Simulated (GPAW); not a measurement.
Here is a GPAW 26.7.0 calculation.

run.py

```python
from ase import Atoms
from ase.filters import FrechetCellFilter
from ase.io import write
from ase.optimize import FIRE
from gpaw import GPAW, PW

atoms = Atoms(['N', 'N', 'B', 'B'],
              cell=[[2.49824, 0.0, 0.0],
                    [-1.24912, 2.1635393048, 0.0],
                    [0.0, 0.0, 6.6357]],
              scaled_positions=[[0.6666666667, 0.3333333333, 0.25],
                                [0.3333333333, 0.6666666667, 0.75],
                                [0.6666666667, 0.3333333333, 0.75],
                                [0.3333333333, 0.6666666667, 0.25]],
              pbc=True)

calc = GPAW(mode=PW(800),
            xc='PBE',
            kpts={'size': (9, 9, 3), 'gamma': True},
            occupations={'name': 'fermi-dirac', 'width': 0.05},
            nbands=18,
            convergence={'density': 1e-06, 'energy': 1e-06, 'eigenstates': 1e-10},
            maxiter=150,
            txt='gpaw.txt')
atoms.calc = calc
opt = FIRE(FrechetCellFilter(atoms), trajectory='relax.traj', logfile='-')
done = opt.run(fmax=0.02, steps=60)
calc.write('gs.gpw')
write('result.traj', atoms)
print('Converged:', done)
print('Cell:', atoms.cell.cellpar().round(4))
print('Volume:', round(atoms.get_volume(), 4))
print(atoms.get_scaled_positions().round(5))
```

Potentials or basis: GPAW PAW data sets (gpaw-data 1.2.1), pw.

Launch:

```bash
$ OMP_NUM_THREADS=1 python run.py
```

(1) What does it give for the band gap on the k mesh?

(2) What does it give for the relaxed cell?

(3) Predict the space group after relaxing (to 0.05 Å).

Answers

(1) 4.50 eV, indirect (least direct gap 4.67 eV).

(2) a = 2.511 Å, b = 2.511 Å, c = 7.273 Å, α = 90.00°, β = 90.00°, γ = 120.00°.

(3) P6_3/mmc (No. 194).

Caveat: the real-space grid changes only in steps as the cell moves; an odd mesh through Γ misses points on the zone boundary, where band edges often lie.

Run time: the PBE cell relaxation behind this (4 atoms in its input) took 11 min (wall time) on one thread of Arm Neoverse V1. The host was shared with other jobs.
